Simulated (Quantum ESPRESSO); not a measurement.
A calculation with Quantum ESPRESSO 7.5 of LaS (ASE script, structure from a POSCAR):

File run.py:

```python
import numpy as np
from ase.calculators.espresso import Espresso, EspressoProfile
from ase.io import read

atoms = read('POSCAR')

input_data = {
    'control': {'calculation': 'scf', 'prefix': 'pwscf', 'outdir': './tmp', 'tprnfor': True, 'tstress': True, 'disk_io': 'nowf'},
    'system': {'ecutwfc': 45.0, 'ecutrho': 360.0, 'nbnd': 15, 'occupations': 'smearing', 'smearing': 'fd', 'degauss': 0.00367493},
    'electrons': {'conv_thr': 4e-10, 'electron_maxstep': 120, 'mixing_beta': 0.5},
}
pseudopotentials = {'S': 's_pbesol_v1.4.uspp.F.UPF', 'La': 'la_pbesol_v1.uspp.F.UPF'}
profile = EspressoProfile(command='mpirun -n 2 pw.x -nk 2', pseudo_dir='pseudo')
dft = Espresso(profile=profile, input_data=input_data, pseudopotentials=pseudopotentials, kpts=(8, 8, 8), koffset=(0, 0, 0))
atoms.calc = dft

print(f'energy {atoms.get_potential_energy():.8f} eV')
print('forces (eV/A)')
print(np.round(atoms.get_forces(), 6))
print('stress (eV/A^3, Voigt)')
print(np.round(atoms.get_stress(), 8))
print(f'Fermi level {dft.get_fermi_level():.4f} eV')
```

POSCAR

```
LaS
1.0
    0.0000000000      2.9270000000      2.9270000000
    2.9270000000      0.0000000000      2.9270000000
    2.9270000000      2.9270000000      0.0000000000
La S
1 1
Direct
    0.0000000000      0.0000000000      0.0000000000
    0.5000000000      0.5000000000      0.5000000000
```

Potentials or basis: GBRV 1.5 PBEsol.

The run is started by

```bash
$ OMP_NUM_THREADS=1 python run.py
```

Q: Write the same calculation in another form: native input, structure typed inline.

A: As run:

File pw.in:

```
&CONTROL
  calculation = 'scf'
  prefix = 'pwscf'
  outdir = './tmp'
  pseudo_dir = './pseudo'
  tprnfor = .true.
  tstress = .true.
  disk_io = 'low'
/
&SYSTEM
  ibrav = 0
  nat = 2
  ntyp = 2
  ecutwfc = 45
  ecutrho = 360
  nbnd = 15
  occupations = 'smearing'
  smearing = 'fd'
  degauss = 0.00367493
/
&ELECTRONS
  conv_thr = 4d-10
  electron_maxstep = 120
  mixing_beta = 0.5
/
ATOMIC_SPECIES
La   138.9055 la_pbesol_v1.uspp.F.UPF
S     32.0600 s_pbesol_v1.4.uspp.F.UPF
CELL_PARAMETERS angstrom
   0.0000000000    2.9270000000    2.9270000000
   2.9270000000    0.0000000000    2.9270000000
   2.9270000000    2.9270000000    0.0000000000
ATOMIC_POSITIONS crystal
La     0.0000000000    0.0000000000    0.0000000000
S      0.5000000000    0.5000000000    0.5000000000
K_POINTS automatic
8 8 8 0 0 0
```

Contents of pp_density.in:

```
&INPUTPP
  prefix = 'pwscf'
  outdir = './tmp'
  filplot = 'density.dat'
  plot_num = 0
/
&PLOT
  nfile = 1
  filepp(1) = 'density.dat'
  iflag = 3
  output_format = 6
  fileout = 'density.cube'
/
```

File pp_potential.in:

```
&INPUTPP
  prefix = 'pwscf'
  outdir = './tmp'
  filplot = 'potential.dat'
  plot_num = 11
/
&PLOT
  nfile = 1
  filepp(1) = 'potential.dat'
  iflag = 3
  output_format = 6
  fileout = 'potential.cube'
/
```

Potentials or basis: GBRV 1.5 PBEsol.

Run with:

```sh
$ OMP_NUM_THREADS=1 mpirun -n 2 pw.x -nk 2 -in pw.in > pw.out
$ OMP_NUM_THREADS=1 mpirun -n 1 pp.x -in pp_density.in > pp_density.out
$ OMP_NUM_THREADS=1 mpirun -n 1 pp.x -in pp_potential.in > pp_potential.out
```

Both were run:

|  | ASE script, structure from a POSCAR | native input, structure typed inline |
| --- | --- | --- |
| Pressure | -2.1 GPa | -2.1 GPa |
| Band gap on the k mesh | none (metal or under the smearing width) | none (metal or under the smearing width) |

Keys that steer only the numerical path or the files written may differ.

Of two timed runs behind this (PBEsol single point; inputs of 2 atoms), the shorter needed 23 s of wall time and the longer 26 s, on 2 MPI ranks of Arm Neoverse V2. The hosts were shared, so the times are rough.
